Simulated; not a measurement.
A series in volume scale on InTe

Periodic Kohn-Sham DFT of a crystal at fixed atoms, scaled to volume_scale times the given cell; pressure positive in compression, energy less spherical unpolarised free atoms, largest_vzz the field gradient of largest size among the nuclei. The results are calculated, by an electronic-structure code.

The cell before it is scaled or strained (space group Fm-3m, No. 225):
```
CELL_PARAMETERS angstrom
0.00000 2.88500 2.88500
2.88500 0.00000 2.88500
2.88500 2.88500 0.00000
ATOMIC_POSITIONS crystal
In 0.00000 0.00000 0.00000
Te 0.50000 0.50000 0.50000
```

Settings of every row: method all-electron LAPW; functional PBE; relativity scalar; k mesh 12x12x12; filling fermi-dirac; smearing width 0.03 eV; basis error target 1 meV/atom; nucleus gaussian.

Atom start moment: 0 on all atoms.

Limits: all rows lie far from zero pressure; no spin-orbit coupling on heavy atoms.

```csv
row,volume scale,V (Å³/atom),energy less free atoms (eV/atom),pressure (GPa)
1,0.9405,22.584,-2.5952,27.944
2,0.98,23.532,-2.7424,21.971
3,1,24.013,?,?
4,1.02,24.493,-2.8589,17.081
5,1.06,25.453,-2.9487,12.992
```

Question: what energy less free atoms and pressure should row 3 give?

Worked fit of energy less free atoms. Take u = (V_r/V)^(2/3) − 1 with V_r = 24.012 Å³ an atom, which is twice the finite (Eulerian) strain; such expansions in the strain, on which the Birch-Murnaghan equation of state is built, carry the rest volume and the bulk modulus. The shown rows have u = 0.04172, 0.01355, -0.01314, -0.03811. Least squares give energy less free atoms = −2.80428 + 4.3715 × u + 15.311 × u² eV/atom; a straight line predicts inner rows, each left out in turn, worse (root mean square 0.015 against 0.00038 eV/atom). The rows lie off it by 0.0001, -0.0002, 0.0002, -0.0001. The withheld row has u = -3e-05, so the fit gives −2.80428 + 4.3715 × (-3e-05) + 15.311 × (-3e-05)² = -2.8044 eV/atom.

The calculation gave -2.8043 eV/atom. The fit lies 0.0001 eV/atom (0.028 % of the column's range) below it, one unit of the last digit.

Worked fit of pressure. Take u = (V_r/V)^(2/3) − 1 with V_r = 24.012 Å³ an atom, which is twice the finite (Eulerian) strain; such expansions in the strain, on which the Birch-Murnaghan equation of state is built, carry the rest volume and the bulk modulus. The shown rows have u = 0.04172, 0.01355, -0.01314, -0.03811. Least squares give pressure = 19.4058 + 185.386 × u + 456.37 × u² GPa; a straight line predicts inner rows, each left out in turn, worse (root mean square 0.46 against 0.07 GPa). The rows lie off it by 0.010, -0.031, 0.032, -0.012 (root mean square 0.024 GPa). The withheld row has u = -3e-05, so the fit gives 19.4058 + 185.386 × (-3e-05) + 456.37 × (-3e-05)² = 19.400 GPa.

The calculation gave 19.396 GPa. The fit lies 0.004 GPa (0.027 % of the column's range) above it; its largest miss of a shown row is 0.032 GPa.

Timing: 5 timed runs behind this (inputs of 2 atoms) took 15 to 27 s of wall time each (median 18 s), on one thread (processor not recorded). The program was a development build.
